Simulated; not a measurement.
AlAs: zone-centre modes at 7 GPa

These are results of DFT PBEsol, scalar-relativistic, plane waves, PAW, not measurements. Plane waves to 420 eV; Γ-centred k mesh 12×12×4; fixed occupations. No spin polarisation. Phonons by linear response, acoustic sum rule imposed.

The cell, relaxed at 7 GPa:
```
CELL_PARAMETERS angstrom
3.89444 0.00000 0.00000
-1.94722 3.37268 0.00000
0.00000 0.00000 6.40996
ATOMIC_POSITIONS crystal
Al 0.33333 0.66667 0.00101
Al 0.66667 0.33333 0.50101
As 0.33333 0.66667 0.37499
As 0.66667 0.33333 0.87499
```

Other phases may be more stable at this pressure. The run warned that the force constants aren't converged on this k mesh, so the frequencies and all that is formed from them are rough.

Question: Give the high-frequency dielectric tensor ε∞.

Answer:
```
9.07 0.00 0.00
0.00 9.07 0.00
0.00 0.00 9.51
```

Question: Give the Born effective charges.

Answer:
```json
{"atom": "Al (atom 1)", "Z*xx": "2.04", "Z*yy": "2.04", "Z*zz": "2.22", "mean": "2.10"}
{"atom": "As (atom 3)", "Z*xx": "-2.04", "Z*yy": "-2.04", "Z*zz": "-2.22", "mean": "-2.10"}
```

Question: How large is the static dielectric tensor with the ions free to move, and what share of it is ionic?

Answer:
```
10.7  0.0  0.0
 0.0 10.7  0.0
 0.0  0.0 11.5
```
The ions give 16 % of its trace.

This wurtzite form isn't the usual stable structure of the compound at low pressure.

Cost: 1 run of about 6.2 core-minutes, on Arm Neoverse V1 (shared hosts).